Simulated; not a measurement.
## TaAlO₄, one structure, two calculations

Cell: a Materials Project structure (computed, not necessarily an observed phase), atoms as given.

Space group Pbcn (No. 60); a = 4.4747, b = 11.2854, c = 4.7596 Å.

```
site  Wyckoff  site symmetry       x       y       z
  Ta       4c            .2.  0.5000  0.3318  0.7500
  Al       4c            .2.  0.5000  0.0649  0.7500
  O9       8d              1  0.7324  0.0572  0.4233
 O17       8d              1  0.7742  0.6870  0.9187
```

One atom of each set is listed.

First run. Level of theory: DFT, PBE, plane waves and PAW, scalar-relativistic, 420 eV cutoff, Γ-centred 5×2×5 k-points, Fermi–Dirac smearing 0.02 eV.

| site | V_zz (10²¹ V/m²) | η |
| --- | --- | --- |
| Ta | -11.52 | 0.55 |
| Al | -0.58 | 0.60 |
| O9 | -3.49 | 0.31 |
| O17 | -4.06 | 0.64 |

Second run. The same atoms and settings, except that spin–orbit coupling is included (fully relativistic PAW files).

Task: Given the first result, estimate the second.

Result: 

```csv
site,V_zz,η,change of V_zz
Ta,-11.65,0.55,-0.13
Al,-0.58,0.60,0.00
O9,-3.51,0.32,-0.02
O17,-4.09,0.64,-0.03
```

The largest change of V_zz is on Ta, from -11.52 to -11.65. In per cent, |V_zz| changes by +1 on Ta, 0 on Al, +1 on O (all sites that start above 0.5).

With these PAW files V_zz is typically within 2 to 3 % of all-electron values, but misses above 10 % occur on Ta.
For the first run: At this cell the PBE pressure is 7 GPa, so with PBE the cell would grow if it were relaxed. The entry's cell may itself be off.
For the second run: At this cell the PBE pressure is 6 GPa, so with PBE the cell would grow if it were relaxed. The entry's cell may itself be off.

Run times: of two timed runs behind this (inputs of 24 atoms), the shorter took 45 s of wall time and the longer 8.8 min, on one thread of Arm Neoverse V2. Launch command: `dft run input.yaml --threads 1 --pin off --max-ram 3072MiB --backend cpu --events-out ev --progress --plain --runs-dir out`. The hosts were shared with other jobs. The program was a development build.
